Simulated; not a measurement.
ScGa3:

```
CELL_PARAMETERS angstrom
4.09500 0.00000 0.00000
0.00000 4.09500 0.00000
0.00000 0.00000 4.09500
ATOMIC_POSITIONS crystal
Ga 0.50000 0.50000 0.00000
Ga 0.50000 0.00000 0.50000
Ga 0.00000 0.50000 0.50000
Sc 0.00000 0.00000 0.00000
```

Base run:

| Item | Value |
| --- | --- |
| Program | unnamed code |
| Functional | r2SCAN |
| Potentials or basis | all-electron LAPW, scalar-relativistic |
| Cutoff | 197 eV (chosen from the basis error) |
| Basis error allowed | 0.002 eV/atom |
| k mesh | 7 × 7 × 7 |
| Occupations | fermi-dirac, width 0.05 eV |
| Spin | no spin polarisation |

Its results: pressure -1.3 GPa.

Question: The run is repeated on the same cell with these changes: functional from r2SCAN to LDA. What comes out?

Answer: Pressure -5.4 GPa.

Wall-clock times with 4 atoms in the input: LDA band structure, 15 s; r2SCAN band structure, 19 s. They ran on 2 threads of AMD EPYC (Zen 3). Each time covers all that its run computed. The hosts were shared, and the program was a development build.
